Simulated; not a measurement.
The system is TaSe2.

```
Ta Se
1.0
     3.50985    0.00000    0.00000
    -1.75492    3.03962    0.00000
     0.00000    0.00000    6.59960
Ta Se
1 2
Direct
  0.00000 0.00000 0.00000
  0.33333 0.66667 0.24661
  0.66667 0.33333 0.75339
```

The cell is a database's computed one.

Base run:

```yaml
Program: an electronic-structure code
Functional: LDA
Potentials_or_basis: built-in PAW
Cutoff: "420 eV (not typed: the program's choice for these potentials)"
k_mesh: 7 × 7 × 3
Occupations: fermi-dirac, width 0.05 eV
Spin: spin-orbit coupling, no magnetisation
```

Its results: band gap on the k mesh none (metal or under the smearing width); pressure -5.1 GPa; largest force 0.176 eV/Å.

Q: After a change of settings the same cell gave: band gap on the k mesh none (metal or under the smearing width); pressure 1.2 GPa; largest force 0.323 eV/Å. Which change was it?
A. functional from LDA to PBE
B. k mesh from 7 × 7 × 3 to 9 × 9 × 4; spin from spin-orbit coupling, no magnetisation to no spin polarisation; potential files from those of the base run to others of the same set
C. functional from LDA to PBEsol

A: A.

PBE binds less tightly than LDA, so the same cell stands under more pressure.

Caveats: the PAW data sets come from PBE, with cores solved anew for the run's functional, which leaves a small shift of forces and pressure (some runs); this functional lacks dispersion, which binds the layers, so the pressure and a relaxed spacing across them are unreliable (some runs).

Wall time of the runs with 3 atoms in the input: LDA band structure, 5 s; LDA band structure with spin-orbit coupling, 40 s; PBE band structure with spin-orbit coupling, 44 s; PBEsol band structure with spin-orbit coupling, 54 s. They ran on 2 threads of Arm Neoverse V2 or Intel Xeon Platinum 8259CL (Skylake/Cascade Lake). Each time covers all that its run computed. The hosts were shared, so the times are rough. The program was a development build.
